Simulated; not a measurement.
# ZrIr across functionals

```
Zr Ir
1.0
     3.31800    0.00000    0.00000
     0.00000    3.31800    0.00000
     0.00000    0.00000    3.31800
Zr Ir
1 1
Direct
  0.50000 0.50000 0.50000
  0.00000 0.00000 0.00000
```

Atom numbers follow the list: Zr1, Ir2.

The cell is COD entry 1523583, as deposited and not checked against the literature; nothing was relaxed.

Spin polarisation is left out, and whether a magnetic state lies lower isn't shown here.

No spin–orbit coupling, which matters for the heavy atoms here.

One fixed cell is solved with several functionals by frozen-core PAW, scalar-relativistically. A positive pressure means that the functional wants a larger cell.

The PAW files were made with PBE; their cores are remade for each functional.

Numerical set-up: a Γ-centred 10×10×10 k mesh, Fermi–Dirac smearing of 0.05 eV, cutoff 420 eV, no spin polarisation.

Cutoffs: PBE 420 eV, LDA 420 eV, PBEsol 420 eV, r²SCAN 500 eV.

```
setting  P (GPa)  lowest level at Γ above −25 eV, from the valence-band top or, without a gap, the Fermi level (eV)
    PBE    -2.15                                                                                              -8.17
    LDA   -12.47                                                                                              -8.17
 PBEsol    -8.60                                                                                              -8.20
 r²SCAN    -4.35                                                                                              -8.65
```

Cost: 4 timed runs behind this (inputs of 2 atoms) took 5.4 to 15 s of wall time each, on one thread of Arm Neoverse V1 (where recorded). Some hosts were shared, so the times are rough. The program was a development build.
